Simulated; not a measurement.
WO3: input, output and frames of a trajectory

Level of theory: DFT PBE, scalar-relativistic, plane waves, PAW. The runs took a 420 eV cutoff, a shifted (0.5, 0.5, 0.5 steps) 2×2×2 mesh and Fermi–Dirac smearing (0.02 eV). The mesh is coarse. Spin–orbit coupling is left out, which can shift energies with elements as heavy as these. No spin polarisation.

16 atoms, starting at 1.00 times the perfect crystal's volume (space group P4/nmm, the cell as given, not relaxed at this level); constant energy, velocities drawn at 200 K, fixed cell; 27 steps of 2 fs. The run is short and not equilibrated.

The calculation finished and met its thresholds.

Command:
```bash
dft run input.yaml --threads 4 --pin off --max-ram 5120MiB --backend cpu --events-out ev --progress --plain --runs-dir out
```

Input:
```yaml
crystal:
  lattice:
    - [-5.3031, 0.0, 3.9348]
    - [0.0, 5.3031, -3.9348]
    - [0.0, -5.3031, -3.9348]
  atoms:
    - { symbol: W, position: [0.5, 0.7832, 0.7832] }
    - { symbol: W, position: [0.5, 0.2832, 0.2832] }
    - { symbol: W, position: [0.0, 0.7168, 0.2168] }
    - { symbol: W, position: [0.0, 0.2168, 0.7168] }
    - { symbol: O, position: [0.75, 0.75, 0.0] }
    - { symbol: O, position: [0.75, 0.25, 0.5] }
    - { symbol: O, position: [0.25, 0.5, 0.75] }
    - { symbol: O, position: [0.25, 0.0, 0.25] }
    - { symbol: O, position: [0.25, 0.25, 0.0] }
    - { symbol: O, position: [0.25, 0.75, 0.5] }
    - { symbol: O, position: [0.75, 0.5, 0.25] }
    - { symbol: O, position: [0.75, 0.0, 0.75] }
    - { symbol: O, position: [0.5, 0.003, 0.003] }
    - { symbol: O, position: [0.5, 0.503, 0.503] }
    - { symbol: O, position: [0.0, 0.497, 0.997] }
    - { symbol: O, position: [0.0, 0.997, 0.497] }
basis:
  ecutwfc: 420
kpoints:
  mp_grid: { grid: [2, 2, 2], shift: [0.5, 0.5, 0.5] }
hamiltonian:
  xc: pbe
scf:
  occupations: { method: fermi_dirac, width: 0.02 }
  lower_state_search: "off"
  convergence: { dr2_threshold: 1.0e-07 }
output:
  forces: true
  stress: true
md:
  timestep: 2.0
  n_steps: 27
  ensemble: nve
  temperature: 200.0
  initial_velocities: maxwell_boltzmann
  seed: 19525
```

Output (its end):
```
...
SCF converged after 9 iterations
Free energy (F): -48353.242690 eV
Harris-Foulkes:  -48353.242690 eV  (|F-HF|=6.24e-9)
Internal energy: -48353.242690 eV  (E = F + TS)
E sigma→0 (E₀):  -48353.242690 eV
Fermi energy:    6.831514 eV
--- Per-component energies (eV) ---
  E_band       = -1398.976714
  E_kinetic    = 3884.548661
  E_local      = -10863.898522  (includes V_loc(G=0)·N_el)
  E_nonlocal   = 567.286715
  E_hartree    = 4002.439836
  E_xc         = -1941.600125
  E_vxc        = -2068.473998  (∫ρ·V_xc dr)
  E_paw        = -36143.565879  (= ΣΔE_a)
  E_vpaw       = -923.349150  (= ΣTr[D̂ρ^β])
  E_aug_tail   = 0.029473  (compensation charges beyond the density's cutoff)
  E_ewald      = -7858.482849
  E_smearing   = -0.000000  (= −TS)
  E_closure    = -0.000000  (closes the sum)
  Σ components = -48353.242690   (vs F -48353.242690, Δ=0.00e0)
--- Forces (eV/Å), atoms counted from 1 ---
  atom   1  W     -0.06345590    -0.13737689    -0.36266748
  atom   2  W     -0.42914621     0.72475121    -0.17727822
  atom   3  W      1.24338785    -0.68786588     1.18592392
  atom   4  W     -0.26186992     0.26282817    -0.28027306
  atom   5  O     -1.08025130    -1.09756020     0.32559656
  atom   6  O      0.02553926     0.46911725    -0.05526594
  atom   7  O      0.28904773    -0.16726001     0.14428100
  atom   8  O     -0.10020315    -0.00133868     0.11584568
  atom   9  O     -0.25580684    -0.24395786    -0.30884365
  atom  10  O      1.17274505     0.75452741     0.42550707
  atom  11  O     -0.20632181    -0.04858209     0.00524380
  atom  12  O     -0.08874663     0.09799651     0.23460263
  atom  13  O     -0.23370208     0.07417283    -0.11746311
  atom  14  O     -0.07196209     0.06982555     0.01700204
  atom  15  O     -0.10192496    -0.06215439    -1.39368653
  atom  16  O      0.16268969    -0.00717732     0.24149521
  max |Σ_I F_I| component: 5.44e-5 eV/Å
--- Stress (GPa, compression-positive) ---
        6.917320      -1.711141       0.142092
       -1.711141       6.793454      -0.020166
        0.142093      -0.020167       1.689642
  P = ⅓ Tr σ = 5.1335 GPa (51.335 kbar)
--- MD trajectory: 27 steps, t = 0.0 → 54.0 fs ---
  final state: T = 216.7 K   F+E_penalty+E_count = -48353.24269022 eV   E_kin = 0.420147 eV
  conserved energy: peak-to-peak 2.321e-3 eV (1.451e-4 eV/atom) over 54.0 fs
```

Frames along the run (Å, eV/Å; dE is the potential energy from the first frame):

```xyz
16
Lattice="-5.303 0.000 3.935 0.000 5.303 -3.935 0.000 -5.303 -3.935" Properties=species:S:1:pos:R:3:forces:R:3 pbc="T T T" time_fs=0.00 dE_eV=0.0000 T_K=200
W    -2.652    0.000   -4.196    0.000    0.000    0.657
W    -2.652    0.000   -0.261    0.000    0.000    0.657
W     0.000    2.652   -3.674    0.000    0.000   -0.657
W     0.000   -2.652   -3.674    0.000    0.000   -0.657
O    -3.977    3.977    0.000    0.000    0.000    0.000
O    -3.977   -1.326    0.000    0.000    0.000    0.000
O    -1.326   -1.326   -3.935    0.000    0.000    0.000
O    -1.326   -1.326    0.000    0.000    0.000    0.000
O    -1.326    1.326    0.000    0.000    0.000    0.000
O    -1.326    1.326   -3.935    0.000    0.000    0.000
O    -3.977    1.326    0.000    0.000    0.000    0.000
O    -3.977   -3.977    0.000    0.000    0.000    0.000
O    -2.652    0.000    1.944    0.000    0.000   -1.001
O    -2.652    0.000   -1.991    0.000    0.000   -1.001
O     0.000   -2.652   -5.879    0.000    0.000    1.001
O     0.000    2.652   -5.879    0.000    0.000    1.001
16
Lattice="-5.303 0.000 3.935 0.000 5.303 -3.935 0.000 -5.303 -3.935" Properties=species:S:1:pos:R:3:forces:R:3 pbc="T T T" time_fs=4.00 dE_eV=0.0204 T_K=190
W    -2.652    0.000   -4.193    0.068    0.141   -0.409
W    -2.647   -0.002   -0.261   -0.263    0.078    1.386
W    -0.003    2.659   -3.675    0.041   -0.263   -0.697
W    -0.003   -2.653   -3.675    0.161    0.085    0.119
O    -4.005    3.978   -0.021    0.582    0.333    0.072
O    -3.977   -1.330    0.020    0.032   -0.137   -0.097
O    -1.319   -1.335   -3.953   -0.195    0.083    0.056
O    -1.318   -1.337    0.002   -0.435    0.358   -0.042
O    -1.306    1.304    0.016    0.057    0.080   -0.049
O    -1.335    1.346   -3.946   -0.200   -0.485    0.008
O    -3.974    1.323   -0.008    0.212   -0.194   -0.074
O    -3.964   -3.991   -0.002   -0.183    0.163    0.087
O    -2.646   -0.001    1.924    0.008   -0.038    0.171
O    -2.640   -0.014   -1.980    0.014   -0.045   -1.731
O    -0.004   -2.659   -5.880    0.083   -0.030    1.280
O    -0.009    2.668   -5.860    0.018   -0.128   -0.079
16
Lattice="-5.303 0.000 3.935 0.000 5.303 -3.935 0.000 -5.303 -3.935" Properties=species:S:1:pos:R:3:forces:R:3 pbc="T T T" time_fs=8.00 dE_eV=0.0681 T_K=166
W    -2.652   -0.001   -4.189    0.159    0.262   -1.180
W    -2.643   -0.004   -0.259   -0.498    0.163    1.351
W    -0.005    2.667   -3.678    0.069   -0.526   -0.304
W    -0.006   -2.654   -3.675    0.270    0.201    0.713
O    -4.027    3.982   -0.041    0.901    0.436    0.165
O    -3.976   -1.336    0.039    0.116   -0.183   -0.193
O    -1.314   -1.344   -3.971   -0.311    0.108    0.111
O    -1.314   -1.345    0.004   -0.696    0.551   -0.040
O    -1.285    1.284    0.031    0.025    0.089   -0.101
O    -1.346    1.361   -3.958   -0.176   -0.721    0.042
O    -3.969    1.319   -0.017    0.290   -0.252   -0.112
O    -3.952   -4.002   -0.003   -0.361    0.320    0.153
O    -2.641   -0.003    1.905    0.002   -0.064    0.994
O    -2.628   -0.028   -1.986    0.022   -0.077   -1.579
O    -0.006   -2.666   -5.869    0.159   -0.050    0.886
O    -0.017    2.684   -5.842    0.030   -0.256   -0.906
16
Lattice="-5.303 0.000 3.935 0.000 5.303 -3.935 0.000 -5.303 -3.935" Properties=species:S:1:pos:R:3:forces:R:3 pbc="T T T" time_fs=12.00 dE_eV=0.1017 T_K=148
W    -2.652   -0.001   -4.187    0.239    0.353   -1.469
W    -2.640   -0.005   -0.256   -0.680    0.232    0.639
W    -0.008    2.674   -3.680    0.070   -0.709    0.276
W    -0.009   -2.655   -3.676    0.343    0.313    0.932
O    -4.041    3.991   -0.060    0.831    0.211    0.285
O    -3.974   -1.343    0.056    0.248   -0.111   -0.281
O    -1.312   -1.352   -3.988   -0.330    0.063    0.160
O    -1.316   -1.348    0.006   -0.650    0.455    0.022
O    -1.264    1.264    0.046   -0.122    0.019   -0.155
O    -1.358    1.369   -3.968    0.135   -0.616    0.109
O    -3.961    1.313   -0.027    0.184   -0.121   -0.100
O    -3.944   -4.011   -0.003   -0.514    0.462    0.191
O    -2.636   -0.005    1.896   -0.016   -0.071    1.212
O    -2.616   -0.043   -2.006    0.013   -0.080   -0.645
O    -0.008   -2.674   -5.850    0.218   -0.045   -0.009
O    -0.025    2.697   -5.832    0.032   -0.354   -1.168
16
Lattice="-5.303 0.000 3.935 0.000 5.303 -3.935 0.000 -5.303 -3.935" Properties=species:S:1:pos:R:3:forces:R:3 pbc="T T T" time_fs=16.00 dE_eV=0.1440 T_K=126
W    -2.652    0.000   -4.186    0.274    0.430   -1.337
W    -2.637   -0.007   -0.253   -0.806    0.285   -0.269
W    -0.010    2.680   -3.683    0.045   -0.780    0.737
W    -0.011   -2.656   -3.675    0.398    0.388    0.810
O    -4.047    4.001   -0.076    0.472   -0.227    0.409
O    -3.969   -1.352    0.071    0.362    0.023   -0.351
O    -1.314   -1.359   -4.004   -0.277   -0.022    0.193
O    -1.325   -1.347    0.008   -0.322    0.102    0.125
O    -1.245    1.244    0.059   -0.320   -0.065   -0.205
O    -1.369    1.372   -3.978    0.592   -0.287    0.190
O    -3.951    1.305   -0.038   -0.049    0.135   -0.051
O    -3.941   -4.015   -0.001   -0.582    0.537    0.197
O    -2.631   -0.008    1.898   -0.046   -0.053    0.917
O    -2.604   -0.059   -2.033   -0.013   -0.049    0.500
O    -0.007   -2.683   -5.831    0.251   -0.014   -0.969
O    -0.033    2.707   -5.833    0.021   -0.400   -0.895
16
Lattice="-5.303 0.000 3.935 0.000 5.303 -3.935 0.000 -5.303 -3.935" Properties=species:S:1:pos:R:3:forces:R:3 pbc="T T T" time_fs=20.00 dE_eV=0.2010 T_K=97
W    -2.651    0.000   -4.186    0.250    0.525   -0.913
W    -2.635   -0.008   -0.250   -0.899    0.343   -0.997
W    -0.013    2.686   -3.684    0.019   -0.791    0.945
W    -0.014   -2.657   -3.674    0.446    0.411    0.460
O    -4.049    4.008   -0.088    0.090   -0.616    0.492
O    -3.961   -1.360    0.082    0.374    0.129   -0.390
O    -1.317   -1.366   -4.017   -0.201   -0.101    0.202
O    -1.337   -1.344    0.011    0.117   -0.339    0.229
O    -1.228    1.224    0.070   -0.471   -0.078   -0.242
O    -1.375    1.372   -3.986    0.942    0.009    0.246
O    -3.942    1.299   -0.049   -0.286    0.387    0.008
O    -3.943   -4.014    0.003   -0.501    0.482    0.169
O    -2.626   -0.012    1.908   -0.086   -0.012    0.345
O    -2.592   -0.075   -2.055   -0.048    0.006    1.355
O    -0.004   -2.691   -5.822    0.256    0.031   -1.586
O    -0.040    2.713   -5.843   -0.002   -0.387   -0.323
16
Lattice="-5.303 0.000 3.935 0.000 5.303 -3.935 0.000 -5.303 -3.935" Properties=species:S:1:pos:R:3:forces:R:3 pbc="T T T" time_fs=24.00 dE_eV=0.2261 T_K=84
W    -2.650    0.001   -4.187    0.182    0.646   -0.350
W    -2.633   -0.009   -0.248   -0.983    0.425   -1.402
W    -0.015    2.691   -3.685    0.023   -0.801    0.877
W    -0.015   -2.657   -3.673    0.486    0.392    0.026
O    -4.049    4.011   -0.096   -0.054   -0.714    0.500
O    -3.950   -1.367    0.090    0.237    0.140   -0.392
O    -1.323   -1.374   -4.029   -0.144   -0.133    0.191
O    -1.347   -1.345    0.016    0.454   -0.659    0.302
O    -1.216    1.203    0.078   -0.501    0.032   -0.262
O    -1.371    1.372   -3.992    0.964    0.030    0.247
O    -3.936    1.297   -0.060   -0.401    0.504    0.049
O    -3.950   -4.009    0.008   -0.257    0.277    0.112
O    -2.622   -0.015    1.922   -0.132    0.044   -0.240
O    -2.581   -0.091   -2.064   -0.084    0.073    1.688
O     0.002   -2.699   -5.827    0.239    0.072   -1.591
O    -0.048    2.716   -5.856   -0.030   -0.328    0.246
16
Lattice="-5.303 0.000 3.935 0.000 5.303 -3.935 0.000 -5.303 -3.935" Properties=species:S:1:pos:R:3:forces:R:3 pbc="T T T" time_fs=30.00 dE_eV=0.1792 T_K=108
W    -2.649    0.004   -4.189    0.071    0.803    0.296
W    -2.632   -0.009   -0.246   -1.118    0.604   -1.297
W    -0.018    2.697   -3.686    0.139   -0.845    0.167
W    -0.017   -2.657   -3.670    0.503    0.350   -0.417
O    -4.050    4.002   -0.098    0.328   -0.223    0.380
O    -3.929   -1.375    0.094   -0.186   -0.030   -0.332
O    -1.335   -1.389   -4.043   -0.103   -0.100    0.170
O    -1.355   -1.359    0.030    0.470   -0.626    0.317
O    -1.207    1.173    0.086   -0.310    0.361   -0.268
O    -1.350    1.371   -3.996    0.331   -0.563    0.148
O    -3.933    1.302   -0.076   -0.218    0.292    0.042
O    -3.964   -3.996    0.018    0.263   -0.188    0.006
O    -2.619   -0.020    1.938   -0.206    0.137   -0.666
O    -2.565   -0.114   -2.048   -0.116    0.159    1.158
O     0.015   -2.710   -5.861    0.210    0.072   -0.302
O    -0.060    2.713   -5.870   -0.058   -0.203    0.598
16
Lattice="-5.303 0.000 3.935 0.000 5.303 -3.935 0.000 -5.303 -3.935" Properties=species:S:1:pos:R:3:forces:R:3 pbc="T T T" time_fs=34.00 dE_eV=0.1705 T_K=112
W    -2.648    0.007   -4.190    0.027    0.828    0.355
W    -2.633   -0.009   -0.247   -1.219    0.764   -0.713
W    -0.021    2.701   -3.685    0.312   -0.873   -0.616
W    -0.018   -2.656   -3.669    0.466    0.346   -0.455
O    -4.047    3.993   -0.095    0.716    0.241    0.275
O    -3.917   -1.381    0.093   -0.476   -0.177   -0.271
O    -1.343   -1.400   -4.050   -0.054   -0.082    0.177
O    -1.354   -1.375    0.043    0.173   -0.293    0.269
O    -1.205    1.157    0.089   -0.119    0.560   -0.268
O    -1.331    1.365   -3.997   -0.227   -1.088    0.075
O    -3.934    1.309   -0.086    0.060   -0.026   -0.001
O    -3.971   -3.990    0.025    0.544   -0.451   -0.038
O    -2.619   -0.021    1.941   -0.249    0.188   -0.551
O    -2.556   -0.127   -2.022   -0.105    0.173    0.253
O     0.026   -2.717   -5.889    0.206    0.016    1.052
O    -0.068    2.709   -5.872   -0.056   -0.125    0.456
16
Lattice="-5.303 0.000 3.935 0.000 5.303 -3.935 0.000 -5.303 -3.935" Properties=species:S:1:pos:R:3:forces:R:3 pbc="T T T" time_fs=38.00 dE_eV=0.1852 T_K=106
W    -2.647    0.010   -4.190    0.006    0.772    0.142
W    -2.635   -0.009   -0.248   -1.309    0.945    0.157
W    -0.023    2.703   -3.686    0.569   -0.907   -1.183
W    -0.018   -2.656   -3.669    0.389    0.354   -0.388
O    -4.038    3.986   -0.089    0.844    0.451    0.225
O    -3.909   -1.388    0.089   -0.651   -0.248   -0.215
O    -1.353   -1.412   -4.056    0.051   -0.115    0.208
O    -1.352   -1.394    0.058   -0.197    0.101    0.202
O    -1.204    1.146    0.088    0.019    0.636   -0.277
O    -1.314    1.348   -3.997   -0.519   -1.332    0.069
O    -3.935    1.316   -0.096    0.305   -0.325   -0.050
O    -3.973   -3.988    0.032    0.666   -0.572   -0.035
O    -2.622   -0.021    1.939   -0.278    0.218   -0.272
O    -2.548   -0.138   -1.995   -0.063    0.138   -0.813
O     0.039   -2.723   -5.908    0.204   -0.054    2.006
O    -0.078    2.704   -5.871   -0.035   -0.062    0.224
16
Lattice="-5.303 0.000 3.935 0.000 5.303 -3.935 0.000 -5.303 -3.935" Properties=species:S:1:pos:R:3:forces:R:3 pbc="T T T" time_fs=42.00 dE_eV=0.1494 T_K=124
W    -2.646    0.014   -4.191   -0.013    0.638   -0.156
W    -2.638   -0.007   -0.249   -1.331    1.094    0.923
W    -0.024    2.705   -3.687    0.878   -0.954   -1.046
W    -0.018   -2.654   -3.668    0.272    0.360   -0.360
O    -4.020    3.983   -0.081    0.523    0.227    0.258
O    -3.908   -1.398    0.083   -0.651   -0.184   -0.171
O    -1.361   -1.425   -4.060    0.204   -0.196    0.247
O    -1.352   -1.413    0.075   -0.454    0.363    0.146
O    -1.203    1.141    0.085    0.042    0.543   -0.297
O    -1.301    1.318   -3.997   -0.346   -1.078    0.157
O    -3.932    1.319   -0.107    0.397   -0.481   -0.078
O    -3.968   -3.991    0.038    0.608   -0.528    0.018
O    -2.627   -0.018    1.934   -0.289    0.218   -0.049
O    -2.541   -0.149   -1.975   -0.010    0.076   -1.594
O     0.054   -2.730   -5.907    0.169   -0.084    1.888
O    -0.087    2.698   -5.867    0.002   -0.015    0.116
16
Lattice="-5.303 0.000 3.935 0.000 5.303 -3.935 0.000 -5.303 -3.935" Properties=species:S:1:pos:R:3:forces:R:3 pbc="T T T" time_fs=46.00 dE_eV=0.0611 T_K=169
W    -2.645    0.018   -4.191   -0.052    0.426   -0.371
W    -2.642   -0.004   -0.249   -1.210    1.135    1.119
W    -0.025    2.706   -3.689    1.157   -0.961   -0.274
W    -0.018   -2.653   -3.668    0.112    0.356   -0.398
O    -3.998    3.981   -0.070   -0.141   -0.332    0.335
O    -3.913   -1.409    0.075   -0.482    0.010   -0.136
O    -1.368   -1.440   -4.061    0.347   -0.278    0.264
O    -1.355   -1.428    0.094   -0.487    0.389    0.118
O    -1.201    1.142    0.079   -0.047    0.305   -0.320
O    -1.292    1.279   -3.995    0.220   -0.408    0.300
O    -3.926    1.319   -0.118    0.302   -0.454   -0.072
O    -3.958   -3.999    0.045    0.411   -0.353    0.102
O    -2.635   -0.014    1.929   -0.282    0.189   -0.005
O    -2.534   -0.158   -1.970    0.016    0.035   -1.647
O     0.071   -2.737   -5.889    0.086   -0.068    0.800
O    -0.097    2.692   -5.861    0.049    0.010    0.184
16
Lattice="-5.303 0.000 3.935 0.000 5.303 -3.935 0.000 -5.303 -3.935" Properties=species:S:1:pos:R:3:forces:R:3 pbc="T T T" time_fs=50.00 dE_eV=-0.0049 T_K=203
W    -2.645    0.023   -4.192   -0.098    0.150   -0.435
W    -2.647   -0.001   -0.249   -0.899    1.010    0.639
W    -0.025    2.706   -3.692    1.301   -0.864    0.598
W    -0.018   -2.651   -3.668   -0.082    0.332   -0.404
O    -3.977    3.977   -0.056   -0.798   -0.896    0.381
O    -3.922   -1.421    0.066   -0.220    0.262   -0.100
O    -1.372   -1.457   -4.060    0.397   -0.289    0.234
O    -1.364   -1.439    0.114   -0.326    0.222    0.117
O    -1.200    1.145    0.071   -0.179    0.005   -0.329
O    -1.280    1.235   -3.990    0.861    0.336    0.416
O    -3.917    1.314   -0.130    0.072   -0.285   -0.037
O    -3.943   -4.010    0.052    0.152   -0.120    0.184
O    -2.646   -0.007    1.923   -0.262    0.136   -0.084
O    -2.526   -0.168   -1.980   -0.009    0.040   -0.957
O     0.088   -2.746   -5.864   -0.017   -0.048   -0.512
O    -0.106    2.686   -5.854    0.105    0.010    0.291
16
Lattice="-5.303 0.000 3.935 0.000 5.303 -3.935 0.000 -5.303 -3.935" Properties=species:S:1:pos:R:3:forces:R:3 pbc="T T T" time_fs=54.00 dE_eV=-0.0312 T_K=217
W    -2.644    0.028   -4.194   -0.063   -0.137   -0.363
W    -2.652    0.003   -0.248   -0.429    0.725   -0.177
W    -0.023    2.706   -3.694    1.243   -0.688    1.186
W    -0.018   -2.649   -3.669   -0.262    0.263   -0.280
O    -3.964    3.965   -0.039   -1.080   -1.098    0.326
O    -3.934   -1.429    0.056    0.026    0.469   -0.055
O    -1.371   -1.477   -4.056    0.289   -0.167    0.144
O    -1.375   -1.448    0.135   -0.100   -0.001    0.116
O    -1.201    1.148    0.058   -0.256   -0.244   -0.309
O    -1.261    1.195   -3.981    1.173    0.755    0.426
O    -3.908    1.306   -0.143   -0.206   -0.049    0.005
O    -3.928   -4.023    0.061   -0.089    0.098    0.235
O    -2.660    0.000    1.917   -0.234    0.074   -0.117
O    -2.519   -0.176   -1.999   -0.072    0.070    0.017
O     0.105   -2.754   -5.843   -0.102   -0.062   -1.394
O    -0.114    2.680   -5.845    0.163   -0.007    0.241
```

Wall times with 16 atoms in the input: PBE single point, 4.1 s; PBE dynamics run, 59 s. They ran on 4 threads (processor not recorded). The times give a sense of scale, and aren't a controlled comparison. The program was a development build.
